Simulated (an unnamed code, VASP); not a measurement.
SiMo: VASP beside the unnamed code

INCAR

```
SYSTEM = SiMo
PREC = Accurate ; ENCUT = 520
EDIFF = 1E-6 ; ISMEAR = 0
SIGMA = 0.1 ; LREAL = .False.
LASPH = .True. ; NELM = 80
ALGO = Fast ; ISIF = 2
LWAVE = .False. ; LCHARG = .False.
GGA = PS ; NBANDS = 16
```

KPOINTS

```
regular mesh
0
Gamma
  6 6 6
  0 0 0
```

Contents of POSCAR:

```
SiMo
1.0
    3.0364465943      0.0000000000      0.0000000000
    0.0000000000      3.0364465943      0.0000000000
    0.0000000000      0.0000000000      3.0364465943
Si Mo
1 1
Direct
    0.5000000000      0.5000000000      0.5000000000
    0.0000000000      0.0000000000      0.0000000000
```

Input for the unnamed code:

```yaml
crystal:
  lattice:
    - [3.0364465943, 0.0, 0.0]
    - [0.0, 3.0364465943, 0.0]
    - [0.0, 0.0, 3.0364465943]
  atoms:
    - { symbol: Si, position: [0.5, 0.5, 0.5] }
    - { symbol: Mo, position: [0.0, 0.0, 0.0] }
basis:
  ecutwfc: 420
kpoints:
  mp_grid: { grid: [6, 6, 6] }
hamiltonian:
  xc: pbesol
scf:
  occupations: { method: gaussian, width: 0.1 }
output:
  forces: true
  stress: true
  eigenvalues: true
```

Alike in both runs: task single point; functional PBEsol; k mesh 6 × 6 × 6; occupations gaussian, width 0.1 eV; no spin polarisation.

|  | VASP | unnamed code |
| --- | --- | --- |
| version | VASP 6.6.1 | unnamed code |
| potentials or method | VASP PAW PBE potentials, release 64 (Si, Mo_sv) | scalar-relativistic, plane waves, PAW |
| plane-wave cutoff (eV) | 520 | 420 |
| valence electrons in the cell | 18 | 18 |

The unnamed code gave:

- gap on the k mesh at the Fermi level (eV): none
- pressure (GPa): -2.3

**Question.** Which values does VASP return?

**Answer.** gap on the k mesh at the Fermi level (eV): none; pressure (GPa): -1.9.

A gap of «none» marks a metal or a gap that the smearing closes. With one functional, cell and mesh, what is left measures potentials, basis and numerics.

Caveats: the PAW data sets were made with another functional, which shifts forces and pressure a little (VASP).

Time and hardware:

|  | VASP | unnamed code |
| --- | --- | --- |
| wall time | not given | 2.6 s |
| run on | 1 core | 1 thread |
| processor | Intel Xeon Platinum 8488C (Sapphire Rapids) | not recorded |
| launch command | `mpirun -np 1 vasp_std > vasp.out` | `dft run input.yaml --threads 1 --pin off --max-ram 1331MiB --backend cpu --events-out ev --progress --plain --runs-dir out` |

Each time is that of a single run on a host shared with other jobs, which can slow it. A time includes anything else that the run computed. The unnamed code was a development build.
